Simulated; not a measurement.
# AlGa3N4: tests of the settings

The task here is to estimate one member of a computed series from the others.

Program: an electronic-structure code. Level of theory: DFT PBE, scalar-relativistic, plane waves, PAW for the base; runs at other levels say so in their headings and inputs. These are calculated values, not measurements.

1 further run of the same task is left out (set aside as unsound or not needed).

## The system as given

Symmetry: P-43m, No. 215, cubic system. The conventional cell has a = 4.472 Å, b = 4.472 Å, c = 4.472 Å, α = 90.00°, β = 90.00°, γ = 90.00°. Al (site symmetry -43m) has 4 N at 1.89 Å as nearest neighbours. Around Ga (site symmetry -42m) lie 4 N at 1.95 Å. N (site symmetry 3m) has 1 Al at 1.89 Å and 3 Ga at 1.95 Å as nearest neighbours.

Structure file:

```
Al Ga N
1.0
     4.47169    0.00000    0.00000
     0.00000    4.47169    0.00000
     0.00000    0.00000    4.47169
Al Ga N
1 3 4
Direct
  0.00000 0.00000 0.00000
  0.50000 0.50000 0.00000
  0.50000 0.00000 0.50000
  0.00000 0.50000 0.50000
  0.75571 0.75571 0.24429
  0.75571 0.24429 0.75571
  0.24429 0.75571 0.75571
  0.24429 0.24429 0.24429
```

Source of the structure: the Materials Project (structure only). It is taken as it stands there.

## The base run, which the others are set against

input.yaml reads:

```yaml
crystal:
  lattice:
    - [4.47168536, 0.0, 0.0]
    - [0.0, 4.47168536, 0.0]
    - [0.0, 0.0, 4.47168536]
  atoms:
    - { symbol: Al, position: [0.0, 0.0, 0.0] }
    - { symbol: Ga, position: [0.5, 0.5, 0.0] }
    - { symbol: Ga, position: [0.5, 0.0, 0.5] }
    - { symbol: Ga, position: [0.0, 0.5, 0.5] }
    - { symbol: "N", position: [0.75571442, 0.75571442, 0.24428558] }
    - { symbol: "N", position: [0.75571442, 0.24428558, 0.75571442] }
    - { symbol: "N", position: [0.24428558, 0.75571442, 0.75571442] }
    - { symbol: "N", position: [0.24428558, 0.24428558, 0.24428558] }
basis:
  ecutwfc: 420
kpoints:
  mp_grid: { grid: [6, 6, 6] }
hamiltonian:
  xc: pbe
scf:
  occupations: { method: gaussian, width: 0.02 }
output:
  forces: true
  stress: true
  eigenvalues: true
  populations: true
  write_density: true
  write_potential: true
  elf: true
  volumetric_format: npy
```

Its results, from an earlier run: -1678.4855 eV/atom at zero smearing, pressure 4.99 GPa, largest force 0.005 eV/Å, gap on the mesh 2.33 eV, in 6 SCF cycles and 3.5 s.

Set-up of the first run:

input.yaml reads:

```yaml
crystal:
  lattice:
    - [4.47168536, 0.0, 0.0]
    - [0.0, 4.47168536, 0.0]
    - [0.0, 0.0, 4.47168536]
  atoms:
    - { symbol: Al, position: [0.0, 0.0, 0.0] }
    - { symbol: Ga, position: [0.5, 0.5, 0.0] }
    - { symbol: Ga, position: [0.5, 0.0, 0.5] }
    - { symbol: Ga, position: [0.0, 0.5, 0.5] }
    - { symbol: "N", position: [0.75571442, 0.75571442, 0.24428558] }
    - { symbol: "N", position: [0.75571442, 0.24428558, 0.75571442] }
    - { symbol: "N", position: [0.24428558, 0.75571442, 0.75571442] }
    - { symbol: "N", position: [0.24428558, 0.24428558, 0.24428558] }
basis:
  ecutwfc: 420
kpoints:
  mp_grid: { grid: [6, 6, 6] }
hamiltonian:
  xc: lda
scf:
  occupations: { method: gaussian, width: 0.02 }
output:
  forces: true
  stress: true
  eigenvalues: true
  write_density: true
  write_potential: true
  elf: true
  volumetric_format: npy
relax:
  adjacent_minimum: "off"
  f_tol: 0.01
  max_steps: 60
  cell: { stress_tol: 0.05 }
```

Launch:

```
$ dft run input.yaml --threads 2 --pin off --max-ram 5120MiB --backend cpu --events-out ev --progress --plain --runs-dir out
```

Among the steps run: Relaxing with functional LDA; Relaxation, functional: PBEsol; Relaxing with functional PBE; Relaxing with functional r2SCAN.

One table of the session follows, with a row left open; its other results are not shown here.

It belongs to the step «The sweep of the functional of a full relaxation side by side». 

| functional | a (Å) | volume (Å³/atom) | gap on the mesh (eV) |
| --- | --- | --- | --- |
| LDA | 4.427 | 10.85 | 2.56 |
| PBEsol | ? | ? | ? |
| PBE | 4.511 | 11.48 | 2.15 |
| r2SCAN | 4.465 | 11.13 | 2.82 |

**Question.** Estimate the row for PBEsol.

As computed: a (Å): 4.468; volume (Å³/atom): 11.15; gap on the mesh (eV): 2.29. In the column «a (Å)» it lies between r2SCAN (4.465) and PBE (4.511).

Wall times with 8 atoms in the input, where recorded: PBE single point, 4.6 s; PBEsol cell relaxation, 16 s; PBE cell relaxation, 32 s; LDA cell relaxation, 36 s; r2SCAN cell relaxation, 40 s. They ran on 2 threads of Intel Xeon at 2.7 GHz. This isn't a like-for-like benchmark. The hosts were shared, and the program was a development build.
